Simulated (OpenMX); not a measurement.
# TaRu (P4/mmm) in OpenMX: reference runs

Aim: a first look at TaRu with PBE, on the cell as given and on a disturbed one.

All numbers are computed with OpenMX 3.8.5; they aren't measurements. Logs are shortened: lines on timing, memory, paths and dates and some standing lists are left out, and cuts for length are marked.

## 1. The crystal as given

Symmetry: P4/mmm, No. 123, tetragonal system. The conventional cell has a = 3.053 Å, b = 3.053 Å, c = 3.389 Å, α = 90.00°, β = 90.00°, γ = 90.00°. Around Ta (site symmetry 4/mmm) lie 8 Ru at 2.74 Å and 4 Ta at 3.05 Å. Ru (site symmetry 4/mmm) has 8 Ta at 2.74 Å and 4 Ru at 3.05 Å as nearest neighbours.

## 2. Single point, PBE

Input file TaRu.dat:

```
System.CurrrentDirectory             ./
System.Name                          TaRu
DATA.PATH                            ./DFT_DATA13
level.of.stdout                      1
level.of.fileout                     0
Species.Number                       2
<Definition.of.Atomic.Species
  Ta  Ta7.0-s3p2d2f1         Ta_PBE13
  Ru  Ru7.0-s3p2d2           Ru_PBE13
Definition.of.Atomic.Species>

Atoms.Number                         2
Atoms.SpeciesAndCoordinates.Unit     FRAC
<Atoms.SpeciesAndCoordinates
    1  Ta    0.5000000000    0.5000000000    0.5000000000   6.500  6.500
    2  Ru    0.0000000000    0.0000000000    0.0000000000   7.000  7.000
Atoms.SpeciesAndCoordinates>

Atoms.UnitVectors.Unit               Ang
<Atoms.UnitVectors
     3.0530000000    0.0000000000    0.0000000000
     0.0000000000    3.0530000000    0.0000000000
     0.0000000000    0.0000000000    3.3890000000
Atoms.UnitVectors>

scf.XcType                           GGA-PBE
scf.SpinPolarization                 off
scf.ElectronicTemperature            580.226
scf.energycutoff                     400.0
scf.maxIter                          100
scf.EigenvalueSolver                 band
scf.Kgrid                            9 9 9
scf.Mixing.Type                      rmm-diisk
scf.Init.Mixing.Weight               0.05
scf.Min.Mixing.Weight                0.001
scf.Max.Mixing.Weight                0.3
scf.Mixing.History                   25
scf.Mixing.StartPulay                8
scf.criterion                        1.0e-8
scf.stress.tensor                    on
MD.Type                              nomd
```

Potentials or basis: OpenMX 2013 PBE set, Ta7.0-s3p2d2f1, Ru7.0-s3p2d2, grid cutoff 400 Ry.

The run is started by

```
$ openmx TaRu.dat -nt 1 > TaRu.std
```

TaRu.out:

```text
Required cutoff energy (Ryd) for 3D-grids = 400.0000
      Used cutoff energy (Ryd) for 3D-grids = 384.2850, 384.2850, 385.0161
  Num. of grids of a-, b-, and c-axes = 36, 36, 40

  Num.Grid1.    36
  Num.Grid2.    36
  Num.Grid3.    40

  Cell_Volume =    213.167840088229 (Bohr^3)
  GridVol     =      0.004112033952 (Bohr^3)
  Cell vectors (bohr) of the grid cell (gtv)
    gtv_a =  0.160259262309,  0.000000000000,  0.000000000000
    gtv_b =  0.000000000000,  0.160259262309,  0.000000000000
    gtv_c =  0.000000000000,  0.000000000000,  0.160107034382
    |gtv_a| =  0.160259262309
    |gtv_b| =  0.160259262309
    |gtv_c| =  0.160107034382

***********************************************************

***********************************************************
                  SCF history at MD= 1
***********************************************************

   SCF=   1  NormRD=  1.000000000000  Uele= -28.303227334683
   SCF=   2  NormRD=  1.439327671425  Uele= -28.407292942352
   SCF=   3  NormRD=  1.368854718951  Uele= -28.432646571436
   SCF=   4  NormRD=  0.834860765231  Uele= -28.687925639495
   SCF=   5  NormRD=  0.564176903081  Uele= -28.883750208726
   SCF=   6  NormRD=  0.359119968795  Uele= -29.022853509182
   SCF=   7  NormRD=  0.238998565739  Uele= -29.096245269437
   SCF=   8  NormRD=  0.157539709507  Uele= -29.141846967994
   SCF=   9  NormRD=  0.111846384115  Uele= -29.186956807878
   SCF=  10  NormRD=  0.030194057197  Uele= -29.204578749232
   SCF=  11  NormRD=  0.000551344049  Uele= -29.197391367772
   SCF=  12  NormRD=  0.000192532310  Uele= -29.197567072402
   SCF=  13  NormRD=  0.000023432390  Uele= -29.197528354010
   SCF=  14  NormRD=  0.000002567034  Uele= -29.197516883734
   SCF=  15  NormRD=  0.000000189859  Uele= -29.197517706757
   SCF=  16  NormRD=  0.000000017250  Uele= -29.197517676245
   SCF=  17  NormRD=  0.000000002591  Uele= -29.197517671201

***********************************************************
        Total energy (Hartree) at MD = 1
***********************************************************

  Uele.        -29.197517671201

  Ukin.         47.510688384416
  UH0.       -2057.750965920200
  UH1.           0.022200912611
  Una.         -54.680960746531
  Unl.           0.848923014351
  Uxc0.        -15.419097325873
  Uxc1.        -15.419097325873
  Ucore.      1955.068471786548
  Uhub.          0.000000000000
  Ucs.           0.000000000000
  Uzs.           0.000000000000
  Uzo.           0.000000000000
  Uef.           0.000000000000
  UvdW           0.000000000000
  Utot.       -139.819837220551

  Note:
[... 19 lines left out ...]
  (see also PRB 72, 045121(2005) for the energy contributions)

  Chemical potential (Hartree)      -0.194156888279

***********************************************************
           Eigenvalues (Hartree) of SCF KS-eq.
***********************************************************

   Chemical Potential (Hatree) =  -0.19415688827941
   Number of States            =  26.99999999999991
   Eigenvalues
              Up-spin           Down-spin

   kloop=0
   k1=  -0.44444 k2=  -0.44445 k3=  -0.44444

    1   -2.69776406227954  -2.69776406227954
    2   -1.77705467540487  -1.77705467540487
    3   -1.77700319924571  -1.77700319924571
    4   -1.77052000839898  -1.77052000839898
    5   -1.50768643289007  -1.50768643289007
    6   -1.50757627260088  -1.50757627260088
[... 13 lines left out ...]
   20    0.16120204848813   0.16120204848813
   21    0.16959659494773   0.16959659494773
   [... 24 higher levels ...]

   kloop=1
   k1=  -0.44444 k2=  -0.44445 k3=  -0.33333

    1   -2.69776221276989  -2.69776221276989
    2   -1.77739444718716  -1.77739444718716
    3   -1.77736268182318  -1.77736268182318
    4   -1.77035123608007  -1.77035123608007
    5   -1.50748114312737  -1.50748114312737
    6   -1.50744318133776  -1.50744318133776
[... 13 lines left out ...]
   20    0.12420347308826   0.12420347308826
   21    0.19179948855462   0.19179948855462
   [... 24 higher levels ...]

   [... 362 further k-points ...]

   kloop=364
   k1=   0.00000 k2=  -0.00000 k3=   0.00000

    1   -2.69903280698281  -2.69903280698281
    2   -1.77282339916926  -1.77282339916926
    3   -1.77282328601976  -1.77282328601976
    4   -1.77190870143681  -1.77190870143681
    5   -1.49915664255428  -1.49915664255428
    6   -1.49406511517150  -1.49406511517150
[... 13 lines left out ...]
   20    0.14878753440364   0.14878753440364
   21    0.14878754144837   0.14878754144837
   [... 24 higher levels ...]

***********************************************************
                   Mulliken populations
***********************************************************

  Total spin moment (muB)   0.000000000

                    Up spin      Down spin     Sum           Diff
      1   Ta      6.443059175  6.443059175  12.886118351   0.000000000
      2   Ru      7.056940825  7.056940825  14.113881649   0.000000000

 Sum of MulP: up   =    13.50000 down          =    13.50000
              total=    27.00000 ideal(neutral)=    27.00000

  Decomposed Mulliken populations

    1   Ta          Up spin      Down spin     Sum           Diff
            multiple
  s           0    1.002927806  1.002927806   2.005855612   0.000000000
   sum over m      1.002927806  1.002927806   2.005855612   0.000000000
  s           1    0.389226866  0.389226866   0.778453731   0.000000000
   sum over m      0.389226866  0.389226866   0.778453731   0.000000000
  s           2   -0.013704063 -0.013704063  -0.027408126   0.000000000
   sum over m     -0.013704063 -0.013704063  -0.027408126   0.000000000
   sum over m+mul  1.378450608  1.378450608   2.756901217   0.000000000
  px          0    0.997880519  0.997880519   1.995761038   0.000000000
  py          0    0.997880513  0.997880513   1.995761027   0.000000000
  pz          0    0.998312813  0.998312813   1.996625626   0.000000000
   sum over m      2.994073845  2.994073845   5.988147690   0.000000000
  px          1    0.118522120  0.118522120   0.237044240   0.000000000
  py          1    0.118522698  0.118522698   0.237045395   0.000000000
  pz          1    0.117525279  0.117525279   0.235050558   0.000000000
   sum over m      0.354570096  0.354570096   0.709140192   0.000000000
   sum over m+mul  3.348643941  3.348643941   6.697287882   0.000000000
  d3z^2-r^2   0    0.281640435  0.281640435   0.563280870   0.000000000
  dx^2-y^2    0    0.330874358  0.330874358   0.661748717   0.000000000
  dxy         0    0.313481281  0.313481281   0.626962562   0.000000000
  dxz         0    0.354562013  0.354562013   0.709124026   0.000000000
  dyz         0    0.354562883  0.354562883   0.709125766   0.000000000
   sum over m      1.635120970  1.635120970   3.270241940   0.000000000
  d3z^2-r^2   1   -0.017699190 -0.017699190  -0.035398381   0.000000000
  dx^2-y^2    1   -0.019217861 -0.019217861  -0.038435721   0.000000000
  dxy         1   -0.017667300 -0.017667300  -0.035334600   0.000000000
  dxz         1   -0.018344486 -0.018344486  -0.036688972   0.000000000
  dyz         1   -0.018344642 -0.018344642  -0.036689284   0.000000000
   sum over m     -0.091273479 -0.091273479  -0.182546958   0.000000000
   sum over m+mul  1.543847491  1.543847491   3.087694982   0.000000000
  f5z^2-3r^2  0    0.021723137  0.021723137   0.043446273   0.000000000
  f5xz^2-xr^2 0    0.025583928  0.025583928   0.051167856   0.000000000
  f5yz^2-yr^2 0    0.025584008  0.025584008   0.051168015   0.000000000
  fzx^2-zy^2  0    0.039185291  0.039185291   0.078370582   0.000000000
  fxyz        0    0.011473892  0.011473892   0.022947784   0.000000000
  fx^3-3*xy^2 0    0.024283412  0.024283412   0.048566823   0.000000000
  f3yx^2-y^3  0    0.024283468  0.024283468   0.048566936   0.000000000
   sum over m      0.172117135  0.172117135   0.344234270   0.000000000
   sum over m+mul  0.172117135  0.172117135   0.344234270   0.000000000

    2   Ru          Up spin      Down spin     Sum           Diff
            multiple
  s           0    0.282898062  0.282898062   0.565796124   0.000000000
   sum over m      0.282898062  0.282898062   0.565796124   0.000000000
  s           1    0.007132238  0.007132238   0.014264475   0.000000000
   sum over m      0.007132238  0.007132238   0.014264475   0.000000000
  s           2    0.001678064  0.001678064   0.003356129   0.000000000
   sum over m      0.001678064  0.001678064   0.003356129   0.000000000
   sum over m+mul  0.291708364  0.291708364   0.583416729   0.000000000
  px          0    0.994852857  0.994852857   1.989705714   0.000000000
  py          0    0.994852866  0.994852866   1.989705732   0.000000000
  pz          0    0.993892554  0.993892554   1.987785108   0.000000000
   sum over m      2.983598277  2.983598277   5.967196553   0.000000000
  px          1    0.111863574  0.111863574   0.223727147   0.000000000
  py          1    0.111864207  0.111864207   0.223728414   0.000000000
  pz          1    0.100289001  0.100289001   0.200578003   0.000000000
   sum over m      0.324016782  0.324016782   0.648033564   0.000000000
   sum over m+mul  3.307615059  3.307615059   6.615230118   0.000000000
  d3z^2-r^2   0    0.639794421  0.639794421   1.279588842   0.000000000
  dx^2-y^2    0    0.592768240  0.592768240   1.185536480   0.000000000
  dxy         0    0.772197330  0.772197330   1.544394661   0.000000000
  dxz         0    0.743451039  0.743451039   1.486902078   0.000000000
  dyz         0    0.743451241  0.743451241   1.486902481   0.000000000
   sum over m      3.491662271  3.491662271   6.983324542   0.000000000
  d3z^2-r^2   1   -0.006946501 -0.006946501  -0.013893002   0.000000000
  dx^2-y^2    1   -0.017145594 -0.017145594  -0.034291187   0.000000000
  dxy         1   -0.002594166 -0.002594166  -0.005188332   0.000000000
  dxz         1   -0.003679280 -0.003679280  -0.007358561   0.000000000
  dyz         1   -0.003679329 -0.003679329  -0.007358657   0.000000000
   sum over m     -0.034044869 -0.034044869  -0.068089739   0.000000000
   sum over m+mul  3.457617402  3.457617402   6.915234803   0.000000000

***********************************************************
       xyz-coordinates (Ang) and forces (Hartree/Bohr)
***********************************************************

<coordinates.forces
  2
    1    Ta     1.52650   1.52650   1.69450  -0.000000000142  0.000000000000 -0.000000000000
    2    Ru     0.00000   0.00000   0.00000   0.000000000142  0.000000000000  0.000000000000
coordinates.forces>

***********************************************************
       Fractional coordinates of the final structure
***********************************************************

     1     Ta     0.50000000000000   0.50000000000000   0.50000000000000
     2     Ru     0.00000000000000   0.00000000000000   0.00000000000000
```

It took 2.6 min on 1 thread of Arm Neoverse V1, shared host; peak memory 0.81 GiB.

What came out:

- Free energy: -3804.7058 eV
- Pressure: 3.5 GPa
- Band gap on the k mesh: none (metal or under the smearing width)
- Mulliken charges: Ta +0.11; Ru -0.11 e

Caveat: Mulliken charges move with the basis; the basis of atomic orbitals isn't converged, which shifts pressures, moduli and gaps.

## 3. Single point, PBE (atoms moved at random, drawn with an rms of 0.05 Å)

Changes to TaRu.dat since step 2:

```diff
@@ -4,3 +4,3 @@
 level.of.stdout                      1
-level.of.fileout                     0
+level.of.fileout                     1
 Species.Number                       2
@@ -14,4 +14,4 @@
 <Atoms.SpeciesAndCoordinates
-    1  Ta    0.5000000000    0.5000000000    0.5000000000   6.500  6.500
-    2  Ru    0.0000000000    0.0000000000    0.0000000000   7.000  7.000
+    1  Ta    0.5018360000    0.5088510000    0.4846810000   6.500  6.500
+    2  Ru    0.0010170000   -0.0066490000   -0.0035920000   7.000  7.000
 Atoms.SpeciesAndCoordinates>
```

Potentials or basis: OpenMX 2013 PBE set, Ta7.0-s3p2d2f1, Ru7.0-s3p2d2, grid cutoff 400 Ry.

The run is started by

```
$ openmx TaRu.dat -nt 1 > TaRu.std
```

Wall time 2.7 min (1 thread of Arm Neoverse V1, shared host); peak memory 0.81 GiB.

Results (log left out):

```yaml
Free_energy: -3804.6926 eV
Pressure: 3.8 GPa
Largest_force: 0.416 eV/Å
Band_gap_on_the_k_mesh: none (metal or under the smearing width)
Mulliken_charges: Ta +0.11; Ru -0.11 e
```

Forces on the atoms (eV/Å):
```
Ta  -0.017 -0.297  0.290
Ru   0.015  0.298 -0.285
```

Levels at points of the mesh, in eV from the Fermi level:
| k point | band 10 | band 11 | band 12 | band 13 | band 14 | band 15 | band 16 | band 17 |
| --- | --- | --- | --- | --- | --- | --- | --- | --- |
| (0.00, 0.00, 0.00) | -5.70 | -2.42 | -2.41 | -1.59 | 0.43 | 1.77 | 4.31 | 4.39 |

Caveat: Mulliken charges move with the basis; the basis of atomic orbitals isn't converged, which shifts pressures, moduli and gaps. Spin-orbit coupling is left out, which matters for the levels of Ta.
